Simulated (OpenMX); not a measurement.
Runs of OpenMX 3.8.5 on BiO. It takes space group R3m (No. 160, trigonal). The conventional cell has a = 4.000 Å, b = 4.000 Å, c = 9.367 Å, α = 90.00°, β = 90.00°, γ = 120.00°. Bi (site symmetry 3m) is surrounded by 4 O at 2.41 to 2.44 Å. Around O (site symmetry 3m) lie 4 Bi at 2.41 to 2.44 Å. The cell comes from a database or a generator and needn't be the stable form of this composition.

```tsv
task	level	spin	k mesh	SCF threshold	mesh quality	gap on the mesh (eV)	pressure (GPa)	moment (μB)	largest force (eV/Å)
single point	PBE+D3(BJ)	off	7 × 7 × 7	1e-08 Ha	not flagged	none	1.2	-	0.03
band structure	PBE	non-collinear, zero start	5 × 5 × 5	1e-07 Ha	coarse	-	-	0.00	0.01
band structure	PBE	non-collinear, zero start, SOC	5 × 5 × 5	1e-07 Ha	coarse	-	-	0.00	0.02
single point	PBE+D4	off	7 × 7 × 7	1e-08 Ha	not flagged	none	(a)	-	0.03
single point	PBE	off	7 × 7 × 7	1e-08 Ha	not flagged	none	(b)	-	0.03
single point	PBE+D3	off	7 × 7 × 7	1e-08 Ha	not flagged	none	2.2	-	0.03
```

Alike in all rows: potentials or basis OpenMX 2013 PBE set, Bi8.0-s3p2d2f1, O6.0-s2p2d1, grid cutoff 500 Ry; cell as given; smearing fermi-dirac 0.05 eV.

Question: Estimate the missing entries.

Answer: (a) 1.0; (b) 3.1.

Caveats: some runs use coarse meshes; the basis of atomic orbitals isn't converged, which shifts pressures, moduli and gaps; spin-orbit coupling is left out, which moves the levels of the heavy elements (some runs); an odd number of electrons without spin polarisation forces a metal (some runs); a magnetic or distorted state may lie lower (some runs); pairwise dispersion overbinds metals, which lowers pressure and volume (some runs); total energies with and without spin-orbit coupling shouldn't be compared in this program (some runs).

A k mesh can miss the band edges, and rows without SOC leave out spin-orbit coupling on Bi.

A gap of «none» marks a metal or a gap under the smearing width.

Wall times with 2 atoms in the input: PBE single point, 77 s; PBE+D3 single point, 79 s; PBE+D3(BJ) single point, 80 s; PBE+D4 single point, 81 s; PBE band structure, 3.5 min; PBE band structure with spin-orbit coupling, 3.6 min. They ran on one thread of AMD EPYC 9R45 (Zen 5) or Arm Neoverse V2. Launch command of the longest: `openmx BiO.dat -nt 1 > BiO.std`. The times give a sense of scale, and aren't a controlled comparison. The hosts were shared with other jobs.
